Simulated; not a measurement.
RbNbO3, one cell by several methods

```
Rb Nb O
1.0
     4.00874    0.00000    0.00000
     0.00000    4.00874    0.00000
     0.00000    0.00000    4.31520
Rb Nb O
1 1 3
Direct
  0.00000 0.00000 0.00000
  0.50000 0.50000 0.52510
  0.50000 0.50000 0.95090
  0.50000 0.00000 0.47420
  0.00000 0.50000 0.47420
```

Atoms are numbered in the order listed.

The structure is an experimental refinement, used without relaxation. It was measured hot, at 540 K.

All numbers are computed: DFT, PBE, PAW with the program's default frozen-core files, scalar-relativistic; DFT, PBE, all-electron PAW with datasets made for the crystal, scalar-relativistic; DFT, PBE, all-electron LAPW, scalar-relativistic.

For PAW: a Γ-centred 7×7×7 k mesh, Fermi–Dirac smearing of 0.05 eV, cutoff 420 eV, no spin polarisation. The crystal-made all-electron datasets (AE datasets) take a cutoff of 500 eV at this cell. LAPW targets a basis error of 1 meV/atom. The runs share mesh, smearing and spin set-up. Plane-wave (PAW) pressures include the program's estimate of the Pulay term.

Stress and pressure are positive in compression.

| quantity | PAW | AE datasets | LAPW |
| --- | --- | --- | --- |
| pressure (GPa) | 1.79 | 1.80 | 1.80 |
| stress xx (GPa) | 2.22 | 2.24 | 2.24 |
| stress zz (GPa) | 0.93 | 0.92 | 0.92 |
| force on Rb1, z (eV/Å) | 0.023 | 0.022 | 0.022 |
| force on Nb2, z (eV/Å) | 0.375 | 0.375 | 0.376 |
| force on O3, z (eV/Å) | -0.386 | -0.384 | -0.386 |

PAW's pressure differs from the LAPW value by about 0.01 GPa or less.

Timing: 3 timed runs behind this (inputs of 5 atoms) took 23 to 97 s of wall time each, on 2 threads (processor not recorded). The program was a development build.
